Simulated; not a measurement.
# Defect calculation, host AlRu

Computed with an electronic-structure code, DFT PBE, scalar-relativistic, plane waves, PAW. Settings: 420 eV cutoff, 4×4×4 k-mesh, Gaussian smearing of 0.10 eV, collinear spin.

Host crystal, relaxed:

```xyz
2
Lattice="3.0042 0.0000 0.0000 0.0000 3.0042 0.0000 0.0000 0.0000 3.0042" Properties=species:S:1:pos:R:3 pbc="T T T"
Al    0.0000    0.0000    0.0000
Ru    1.5021    1.5021    1.5021
```

Supercell of 32 atoms, rows in host cell vectors: 2 0 -2; 2 -2 0; 0 -2 -2. Atoms relax at the host's cell, keeping the symmetry that the supercell leaves at the site. The cell is small, so energies carry finite-size errors of tenths of an eV. The host is a metal. Atoms are taken from and returned to the elements' standard states.

The defect is a foreign atom on an Al site at (0.000, 0.000, 0.000) of the host cell.

| charge | E_f at the valence band top (eV) | moment (μB) | largest move (Å) | atoms near the site |
| --- | --- | --- | --- | --- |
| 0 | 1.07 | 2.26 | 0.02 | 8 Ru at 2.58 Å |

**Question.** Which element is it? Judge by the nearest distance in charge 0 and covalent radii.
A. Ca
B. Mn
C. K
D. F
E. Mo

**Answer.** B. The nearest neighbour is Ru at 2.58 Å, and the summed covalent radii with Ru are 3.22 Å for Ca, 2.03 Å for F, 3.49 Å for K, 2.85 Å for Mn, 3.00 Å for Mo, so Mn fits best. Bonds can miss such sums by a tenth of an ångström or more.

Run times: 5 of the runs behind this needed 1.9 to 96 s of wall time each (median 10 s), on 1 to 10 threads of various Arm Neoverse and Intel Xeon processors (where recorded). For example: PBE single point, 10 s on 4 threads; PBE relaxation, 87 s on 4 threads. Each time covers all that its run computed. Some machines were shared, so the times are rough. The program was a development build.
